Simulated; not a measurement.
Crystal: NbIr.

```
CELL_PARAMETERS angstrom
2.85035 0.00000 0.00000
0.00000 2.85035 0.00000
0.00000 0.00000 3.86100
ATOMIC_POSITIONS crystal
Ir 0.00000 0.00000 0.00000
Nb 0.50000 0.50000 0.50000
```

Base run:

```yaml
Program: an electronic-structure code
Functional: r2SCAN
Potentials_or_basis: built-in PAW
Cutoff: "500 eV (not typed: the program's choice for these potentials)"
k_mesh: 9 × 9 × 7
Occupations: fermi-dirac, width 0.05 eV
Spin: spin-orbit coupling, no magnetisation
```

Its results: band gap on the k mesh none (metal or under the smearing width); pressure 2.6 GPa.

The run is repeated on the same cell with these changes: functional from r2SCAN to PBE; cutoff from 500 eV (not typed: the program's choice for these potentials) to 420 eV (not typed: the program's choice for these potentials). What comes out?

Band gap on the k mesh none (metal or under the smearing width); pressure 6.3 GPa.

Caveats: the PAW data sets come from PBE, with cores solved anew for the run's functional, which leaves a small shift of forces and pressure (some runs).

Wall time of the runs with 2 atoms in the input: PBE band structure with spin-orbit coupling, 14 s; r2SCAN band structure with spin-orbit coupling, 30 s. They ran on 2 threads of Arm Neoverse V2. Each time covers all that its run computed. The hosts were shared, and the program was a development build.
